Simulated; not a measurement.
Input

```yaml
crystal:
  lattice:
    - [0.0, 2.4991196901, 2.4991196901]
    - [2.4991196901, 0.0, 2.4991196901]
    - [2.4991196901, 2.4991196901, 0.0]
  atoms:
    - { symbol: Th, position: [0.0, 0.0, 0.0] }
hamiltonian:
  xc: pbesol
  pseudopotentials:
    kind: paw_fr
    paw:
      Th: "pseudopotentials/Th.paw"
basis:
  ecutwfc: 420
  fft_grid_basis: typed
kpoints:
  mp_grid: { grid: [11, 11, 11], shift: [0, 0, 0] }
magnetization:
  noncollinear: true
  spin_orbit: true
scf:
  occupations: { method: fermi_dirac, width: 0.1 }
```

Output

```
Warning: the record states the generating functional pbe (its physics header spells it `PBE`), which answers neither for hamiltonian.xc's functional nor for the pbesol family's — results may be inconsistent (PPs are generated against a specific XC)
Engine: dft, x86_64-unknown-linux-gnu
Pseudopotentials: kind: paw_fr
Pseudopotential: Th, paw_fr, valence charge 12, recommended cutoff 420 eV (normal) 
Functional definition: PBEsol
  exchange = pbesol_x
  correlation = pbesol_c
non-collinear run that drives no moment, with spin-orbit: no starting moment large enough to seed its density (crystal.atoms[].spin), no starting occupations that ask for one, no magnetisation constraint and no magnetic field, so the semilocal B_xc is pinned to zero
Crystal: 1 atoms, lattice volume = 31.217 Å³
Basis set: ecut = 420 eV, 609 PW (Γ)
Bands: 20, of which v1, the nominal top of the filled ones, is band 12 counted from 1 (11 counted from 0)
Symmetry: 48 space group operations + 48 with time reversal
Magnetic group: BNS 225.117 (UNI 1619), of the structure as read, at distance tolerance 3.1e-5 Å
k-points: 56 of 1331
Projection manifold: j_resolved (fully-relativistic pseudo-atomic orbitals)
Non-local potential: Th, projectors of the file, l = 0: 3, l = 1: 4, l = 2: 4, l = 3: 6
PAW form: soft (Blöchl's): semilocal exchange-correlation on the pseudo side does not see the compensation charge
PAW frozen core: Th, regenerated for the run's functional, and the local potential with it (the file was generated under x = pbe(κ = 0.804, μ = 0.2195149727645171), c = pbe(β = 0.06672455060314922))
PAW one-centre angular grid: Th, 590 points (default); XC on 64 Gauss nodes
Initial density: superposition of atomic densities (chi_scale 0.1, normalization cell)
Initial wavefunctions: pseudopotential atomic-orbital guess
Functional: x = pbesol(κ = 0.804, μ = 0.12345679012345678), c = pbesol(β = 0.046)
SCF iter   1: F=—  HF=-13127.986664 eV  |F-HF|=—  |Δ(HF+E_count)|=         —  Δρ=3.04e-2  dr2=4.41e-1  dr2_m=0.00e0 (ungated)  ethr=3.10e-3  |M|=0.00e0 ∫|m|=0.00e0 μB  |m|>n=0.0e0 m-floor=0.0e0 τ_xc=0.0e0  β_m=0.30  ⟨swp⟩=4.2  Hψ=3050  notcnv=0
SCF iter   2: F=—  HF=-13127.902924 eV  |F-HF|=—  |Δ(HF+E_count)|=   8.37e-2  Δρ=2.28e-2  dr2=2.50e-1  dr2_m=0.00e0 (ungated)  ethr=3.10e-3  |M|=0.00e0 ∫|m|=0.00e0 μB  |m|>n=0.0e0 m-floor=0.0e0 τ_xc=0.0e0  β_m=0.65  ⟨swp⟩=2.0  Hψ=973  notcnv=0
SCF iter   3: F=—  HF=-13127.789700 eV  |F-HF|=—  |Δ(HF+E_count)|=   1.13e-1  Δρ=2.75e-3  dr2=2.00e-3  dr2_m=0.00e0 (ungated)  ethr=2.09e-3  |M|=0.00e0 ∫|m|=0.00e0 μB  |m|>n=0.0e0 m-floor=0.0e0 τ_xc=0.0e0  β_m=0.81  ⟨swp⟩=3.2  Hψ=1255  notcnv=0
SCF iter   4: F=—  HF=-13127.790405 eV  |F-HF|=—  |Δ(HF+E_count)|=   7.05e-4  Δρ=6.29e-4  dr2=1.97e-4  dr2_m=0.00e0 (ungated)  ethr=1.67e-5  |M|=0.00e0 ∫|m|=0.00e0 μB  |m|>n=0.0e0 m-floor=0.0e0 τ_xc=0.0e0  β_m=0.82  ⟨swp⟩=2.0  Hψ=1132  notcnv=0
SCF iter   5: F=—  HF=-13127.790321 eV  |F-HF|=—  |Δ(HF+E_count)|=   8.39e-5  Δρ=4.09e-5  dr2=5.56e-7  dr2_m=0.00e0 (ungated)  ethr=1.64e-6  |M|=0.00e0 ∫|m|=0.00e0 μB  |m|>n=0.0e0 m-floor=0.0e0 τ_xc=0.0e0  β_m=0.87  ⟨swp⟩=2.4  Hψ=874  notcnv=0
SCF iter   6: F=—  HF=-13127.790322 eV  |F-HF|=—  |Δ(HF+E_count)|=   4.73e-7  Δρ=7.80e-6  dr2=2.94e-8  dr2_m=0.00e0 (ungated)  ethr=8.33e-10  |M|=0.00e0 ∫|m|=0.00e0 μB  |m|>n=0.0e0 m-floor=0.0e0 τ_xc=0.0e0  β_m=0.85  ⟨swp⟩=3.0  Hψ=1368  notcnv=0
SCF iter   7: F=-13127.790322 eV  HF=-13127.790322 eV  |F-HF|=1.06e-10  |Δ(HF+E_count)|=   1.02e-8  Δρ=5.98e-7  dr2=1.36e-10  dr2_m=0.00e0 (ungated)  ethr=2.45e-10  |M|=0.00e0 ∫|m|=0.00e0 μB  |m|>n=0.0e0 m-floor=0.0e0 τ_xc=0.0e0  ⟨swp⟩=1.0  Hψ=1703  notcnv=0
SCF 1 converged in 7 iterations: F = -13127.790322 eV  dr2 = 1.36e-10
SCF converged after 7 iterations
Magnetization: |M| = 0.0000 μB,  M = (+0.0000, +0.0000, +0.0000) μB
Absolute magnetization: 0.0000 μB (∫|m|)
  site 0: m = (+0.0000, +0.0000, +0.0000) μB, |m| = 0.0000 μB  (R = 1.46 Å)
Free energy (F): -13127.790322 eV
Harris-Foulkes:  -13127.790322 eV  (|F-HF|=1.06e-10)
Internal energy: -13127.749433 eV  (E = F + TS)
E sigma→0 (E₀):  -13127.769877 eV
Entropy (-TS):   -0.040889 eV (-40.889 meV/atom)
Fermi energy:    16.081755 eV
--- Per-component energies (eV) ---
  E_band       = 1.660948
  E_kinetic    = 228.320714
  E_local      = -310.047617  (includes V_loc(G=0)·N_el)
  E_nonlocal   = 157.266489
  E_hartree    = 76.280091
  E_xc         = -387.443565
  E_vxc        = -178.607311  (∫ρ·V_xc dr)
  E_paw        = -11941.233340  (= ΣΔE_a)
  E_vpaw       = -47.831694  (= ΣTr[D̂ρ^β])
  E_aug_tail   = -0.000001  (compensation charges beyond the density's cutoff)
  E_ewald      = -951.028473
  E_core_change = 0.136269  (= ΣΔE_core)
  E_smearing   = -0.040889  (= −TS)
  E_closure    = 0.000000  (closes the sum)
  Σ components = -13127.790322   (vs F -13127.790322, Δ=0.00e0)
```

The run behind this took 1.3 s (wall time) on 4 threads (processor not recorded). The program was a development build.
